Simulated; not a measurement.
A first try at a series of slab calculations of MoS₂, space group P-3m1, using the Python package of the program (0.2.0).

Input file `mos2.cif`:
```cif
data_MoS2
_cell_length_a 3.227465
_cell_length_b 3.227465
_cell_length_c 6.312473
_cell_angle_alpha 90.00000
_cell_angle_beta 90.00000
_cell_angle_gamma 120.00000
_symmetry_space_group_name_H-M 'P 1'
_symmetry_Int_Tables_number 1
loop_
_symmetry_equiv_pos_as_xyz
'x, y, z'
loop_
_atom_site_label
_atom_site_type_symbol
_atom_site_fract_x
_atom_site_fract_y
_atom_site_fract_z
Mo1 Mo    0.000000    0.000000    0.500000
S2 S    0.333333    0.666667    0.255319
S3 S    0.666667    0.333333    0.744681
```

`layers.py`
```python
"""Surface of MoS2 against the number of layers."""

import logging
import sys

import dft as az
from ase.build import surface
from ase.io import read
import numpy as np
from tabulate import tabulate

logging.basicConfig(stream=sys.stdout, format="[%(levelname)s] %(message)s")
logger = logging.getLogger("dft_job")
logger.setLevel(logging.INFO)


def main() -> None:
    atoms = read("mos2.cif")
    # the plane is named in the basis of this cell
    rows = []
    for value in [1, 2, 3, 4]:
        slab = surface(atoms, (0, 0, 1), value, vacuum=7.0)
        slab.pbc = True
        base = (
            az.Crystal.from_ase(slab).calculation()
            .functional(az.Functional.PBESOL)
            .basis(10 * az.bohr)
            .occupations("Fermi-Dirac")
            .kpoints(6, 6, 1)
            .electric_field(axis=3, dipole_correction=True)
        )
        data = base.run(threads=1, pin="off").report
        face = data["work_function"]
        rows.append((value, len(slab), data["free_energy_ev"], face["dipole_moment_e_ang"], face.get("phi_plus_ev"), face.get("phi_minus_ev")))

    print(tabulate(rows, headers=["layers", "atoms", "F (eV)", "dipole (e A)", "phi upper (eV)", "phi lower (eV)"], floatfmt=".4f", missingval="-"))
    # the slope is the bulk energy, the intercept twice the surface energy
    slope, intercept = np.polyfit([row[1] for row in rows[1:]], [row[2] for row in rows[1:]], 1)
    area = np.linalg.norm(np.cross(slab.cell[0], slab.cell[1]))
    logger.info(f"bulk {slope:.4f} eV/atom, mean surface energy {intercept / (2 * area) * 16.02177:.3f} J/m^2")


if __name__ == "__main__":
    main()
```

```console
$ python layers.py
Traceback (most recent call last):
  File "layers.py", line 44, in <module>
    main()
    ~~~~^^
  File "layers.py", line 27, in main
    .basis(10 * az.bohr)
     ~~~~~^^^^^^^^^^^^^^
  ...
dft.errors.InputError: .basis: cutoff is an energy (a number in eV, or e.g. 30 * az.Ry), got a length: Length(angstrom=5.291772109029999)
$ echo $?
1
```
(Library frames cut from the traceback.)

What is wrong, and how is it mended?

The fault: the cutoff is given as a length, not an energy. The correction:

```diff
--- before
+++ after
@@ -26,3 +26,3 @@
             .functional(az.Functional.PBESOL)
-            .basis(10 * az.bohr)
+            .basis(41 * az.Ry)
             .occupations("Fermi-Dirac")
```

With that change:

Running `python layers.py` prints:
```text
DeckWarning: the atoms were moved onto the symmetric positions of the space group found under crystal.symmetry.tolerance 1.0e-5 (fractional; no operation is sought that the atoms, as they stand in a round, miss by more than twice it, and no atom is moved by as much as it), and the run uses the moved positions. Before a round's move an operation carried an atom to 3.23e-6 Å from where it should land, the largest such distance. Atom 1 (counting from 0) moved farthest, by 1.86e-6 Å; the longest [...]
  layers    atoms       F (eV)    dipole (e A)    phi upper (eV)    phi lower (eV)
--------  -------  -----------  --------------  ----------------  ----------------
       1        3   -6669.2801         -0.0000            5.3078            5.3077
       2        6  -13338.6058         -0.0000            5.3092            5.3089
       3        9  -20007.9321         -0.0000            5.3094            5.3091
       4       12  -26677.2582          0.0000            5.3090            5.3094
[INFO] bulk -2223.1087 eV/atom, mean surface energy 0.041 J/m^2
```
(Warnings from the package without file and line, shortened, repeats left out.)

Caveats:
- Absolute energies stand on the zero of these potentials, so only differences at equal settings mean something.
- Spin is left out of this run.
- This cell is a computed structure, which may not be the phase found in nature.
- The slabs are thin, unrelaxed cuts of the structure as given, on a modest mesh, so the surface energy isn't converged; Miller indices refer to the cell as typed, and unlike faces give only a mean.
- Hardware and time: 29 s on 1 thread of Arm Neoverse V2, on a shared host, peak memory 0.73 GiB.

(Lines on the test bed's own set-up are left out of the output.)
